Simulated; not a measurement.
Calculated gradients around a point defect for GaP with Zn replacing Ga

Defect: Zn replacing Ga, cell charge -1, 54 atoms; a supercell of GaP (zinc blende type, F-43m) built from a structure deposited in the COD, with the ions relaxed around the defect (PBE).

```xyz
54
Lattice="0.0000 8.1758 8.1758 8.1758 0.0000 8.1758 8.1758 8.1758 0.0000" Properties=species:S:1:pos:R:3 pbc="T T T"
Zn    0.0000    0.0000    0.0000
Ga    2.7116    2.7116    0.0257
Ga    5.4642    5.4642    0.0257
Ga    2.7116    0.0257    2.7116
Ga    5.4456    2.7301    2.7301
Ga    8.1501    5.4642    2.7116
Ga    5.4642    0.0257    5.4642
Ga    8.1501    2.7116    5.4642
Ga   10.8977    5.4538    5.4538
Ga    0.0257    2.7116    2.7116
Ga    2.7301    5.4456    2.7301
Ga    5.4642    8.1501    2.7116
Ga    2.7301    2.7301    5.4456
Ga    5.4456    5.4456    5.4456
Ga    8.1758    8.1758    5.4426
Ga    5.4642    2.7116    8.1501
Ga    8.1758    5.4426    8.1758
Ga   10.9089    8.1758    8.1758
Ga    0.0257    5.4642    5.4642
Ga    2.7116    8.1501    5.4642
Ga    5.4538   10.8977    5.4538
Ga    2.7116    5.4642    8.1501
Ga    5.4426    8.1758    8.1758
Ga    8.1758   10.9089    8.1758
Ga    5.4538    5.4538   10.8977
Ga    8.1758    8.1758   10.9089
Ga   10.8977   10.8977   10.8977
P     1.3497    1.3497    1.3497
P     4.0879    4.0879    1.3567
P     6.8260    6.8260    1.3497
P     4.0879    1.3567    4.0879
P     6.8190    4.0879    4.0879
P     9.5392    6.8123    4.0791
P     6.8260    1.3497    6.8260
P     9.5392    4.0791    6.8123
P    12.2724    6.8123    6.8123
P     1.3567    4.0879    4.0879
P     4.0879    6.8190    4.0879
P     6.8123    9.5392    4.0791
P     4.0879    4.0879    6.8190
P     6.8123    6.8123    6.8123
P     9.5392    9.5392    6.8123
P     6.8123    4.0791    9.5392
P     9.5392    6.8123    9.5392
P    12.2724    9.5392    9.5392
P     1.3497    6.8260    6.8260
P     4.0791    9.5392    6.8123
P     6.8123   12.2724    6.8123
P     4.0791    6.8123    9.5392
P     6.8123    9.5392    9.5392
P     9.5392   12.2724    9.5392
P     6.8123    6.8123   12.2724
P     9.5392    9.5392   12.2724
P    12.2636   12.2636   12.2636
```

Atoms are numbered from 1 in the order listed; like atoms form one site, named after its first atom.

The defect sits at fractional position (0.0000, 0.0000, 0.0000).

Computed with an electronic-structure code: DFT, PBE, plane waves and PAW (field gradients read without the response of the frozen cores, which leaves them typically 4 to 6 % off), scalar-relativistic, 420 eV cutoff, Γ-centred 3×3×3 k-points, Fermi–Dirac smearing 0.01 eV, cell charge -1.

C_Q = eQV_zz/h, which is 24.18 MHz for Q = 1 b and V_zz = 10²¹ V/m²; η = (V_xx − V_yy)/V_zz.

Moments used: Q(67Zn) = 122.0 mb; Q(69Ga) = 171.0 mb. A dash for C_Q marks nuclei without such a moment.

Problem. What gradients do the nuclei at and around the defect feel?

Solution. The run is not spin-polarised.

| site | atoms alike | distance (Å) | V_zz (10²¹ V/m²) | η | C_Q (MHz) |
| --- | --- | --- | --- | --- | --- |
| Zn | 1 | 0.00 | 0.00 | – | 0 |
| P28 | 4 | 2.34 | -3.51 | 0.00 | – |
| Ga2 | 12 | 3.83 | -1.83 | 0.38 | -7.56 |
| P33 | 12 | 4.51 | 0.24 | 0.87 | – |
| Ga15 | 6 | 5.44 | 0.31 | 0.88 | 1.28 |
| P29 | 6 | 5.94 | -0.50 | 0.69 | – |
| Ga5 | 4 | 6.68 | 0.39 | 0.00 | 1.60 |
| P54 | 1 | 7.08 | 0.00 | – | – |

The nearest sites are listed, then the nearest (where missing) and the farthest of each element: 8 of 10 sites, with |V_zz| up to 0.26 on the others.

In the pure host every site is cubic and has no gradient, so all of these come from the defect and its images.

The impurity has 4 P at 2.34 Å.

The defect repeats with the cell of 54 atoms, so it feels its images. P29, Ga5 and P54 lie about as near to a second image as to the first, so V_zz and η there (zeros too) aren't those beside a lone defect. The relaxation keeps the site symmetry -43m of the start, so the impurity can't leave its site; a start off the site could end lower. A uniform background compensates the cell's charge. Where η is near 1 the sign of V_zz means little.

The run behind this (54 atoms in its input) took 2.1 min of wall time on 4 threads of Intel Xeon Platinum 8259CL (Skylake/Cascade Lake), with a peak memory of 6.4 GiB. Command: `dft run input.yaml --threads 4 --pin off --max-ram 8192MiB --backend cpu --events-out ev --progress --plain --runs-dir out`. The machine was shared, and the program was a development build.
